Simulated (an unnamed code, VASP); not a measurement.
**Two plane-wave programs on AlCu3**

Contents of INCAR:

```
  ALGO = Normal
  EDIFF = 1E-7
  ENCUT = 520
  GGA = PE
  ISIF = 2
  ISMEAR = 1
  LASPH = True
  LCHARG = False
  LREAL = False
  LWAVE = False
  NBANDS = 26
  NELM = 100
  PREC = Accurate
  SIGMA = 0.15
```

KPOINTS

```
k-points
0
Gamma
  6 6 6
```

File POSCAR:

```
AlCu3
1.0
    3.6852457523      0.0000000000      0.0000000000
    0.0000000000      3.6852457523      0.0000000000
    0.0000000000      0.0000000000      3.6852457523
Al Cu
1 3
Direct
    0.0000000000      0.0000000000      0.0000000000
    0.5000000000      0.5000000000      0.0000000000
    0.5000000000      0.0000000000      0.5000000000
    0.0000000000      0.5000000000      0.5000000000
```

Input for the unnamed code:

```yaml
crystal:
  lattice:
    - [3.685245752267436, 0.0, 0.0]
    - [0.0, 3.685245752267436, 0.0]
    - [0.0, 0.0, 3.685245752267436]
  atoms:
    - { symbol: Al, position: [0.0, 0.0, 0.0] }
    - { symbol: Cu, position: [0.5, 0.5, 0.0] }
    - { symbol: Cu, position: [0.5, 0.0, 0.5] }
    - { symbol: Cu, position: [0.0, 0.5, 0.5] }
basis:
  ecutwfc: 435.382179935808
kpoints:
  mp_grid:
    grid: [6, 6, 6]
scf:
  convergence:
    dr2_threshold: 1.0e-08
  occupations:
    method: cold
    width: 0.15
output:
  stress: true
```

The cell comes from a database or a generator and needn't be the stable form of this composition.

Alike in both runs: task single point; functional PBE; k mesh 6 × 6 × 6; no spin polarisation.

|  | VASP | unnamed code |
| --- | --- | --- |
| version | VASP 6.6.1 | unnamed code |
| potentials or method | VASP PAW PBE potentials, release 64 (Al, Cu) | plane waves, PAW |
| plane-wave cutoff (eV) | 520 | 435 |
| occupations | methfessel-paxton of order 1, width 0.15 eV | cold, width 0.15 eV |
| valence electrons in the cell | 36 | 60 |

```tsv
	VASP	unnamed code	unnamed code less VASP
pressure (GPa)	0.5	0.1	-0.43
```

The two sets of potentials don't hold the same shells in valence. The unnamed code warned: «stress_scf_threshold_loose».
